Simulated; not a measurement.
The system is Ti2Ag.

```
Ag Ti
1.0
    -1.47266    1.47266    5.91196
     1.47266   -1.47266    5.91196
     1.47266    1.47266   -5.91196
Ag Ti
1 2
Direct
  0.00000 0.00000 0.00000
  0.67151 0.67151 0.00000
  0.32849 0.32849 0.00000
```

The cell comes from a database or a generator and needn't be the stable form of this composition.

- Program: an electronic-structure code
- Task: relaxation of cell and atoms
- Functional: PBEsol
- Potentials or basis: built-in PAW
- Cutoff: 420 eV (not typed: the program's choice for these potentials)
- k mesh: 13 × 13 × 13
- Occupations: fermi-dirac, width 0.05 eV
- Spin: no spin polarisation

At the start: volume 17.10 Å³/atom.

Q: How do energy, volume and symmetry change on relaxing?

A: It ends after 5 steps and the volume is 16.60 Å³/atom (-2.9 %); space group I4/mmm (No. 139, to 0.05 Å).

The path:
```tsv
step	energy change (eV)	largest force (eV/Å)	volume (Å³)
1	0.0000	0.0012	51.29
2	-0.0168	0.0067	49.89
3	-0.0171	0.0076	49.79
4	-0.0173	0.0010	49.79
5	-0.0171	0.0009	49.79
```

Final structure:
```
Ag Ti
1.0
    -1.44911    1.44911    5.92756
     1.44911   -1.44911    5.92756
     1.44911    1.44911   -5.92756
Ag Ti
1 2
Cartesian
  0.0000 0.0000 0.0000
  0.0000 0.0000 7.9599
  0.0000 0.0000 3.8952
```

Caveat: the plane-wave basis is chosen anew once the cell has moved, so the energies of steps on either side of that aren't comparable; the PAW data sets come from PBE, with cores solved anew for the run's functional, which leaves a small shift of forces and pressure.

Timing: the PBEsol cell relaxation behind this (3 atoms in its input) took 1.9 min on 2 threads of Intel Xeon at 2.5 GHz (Skylake/Cascade Lake), with a peak memory of 0.55 GiB. The command was `dft run input.yaml --threads 2 --pin off --max-ram 5632MiB --backend cpu --events-out ev --progress --plain --runs-dir out`. The host was shared, so the time is rough. The program was a development build.
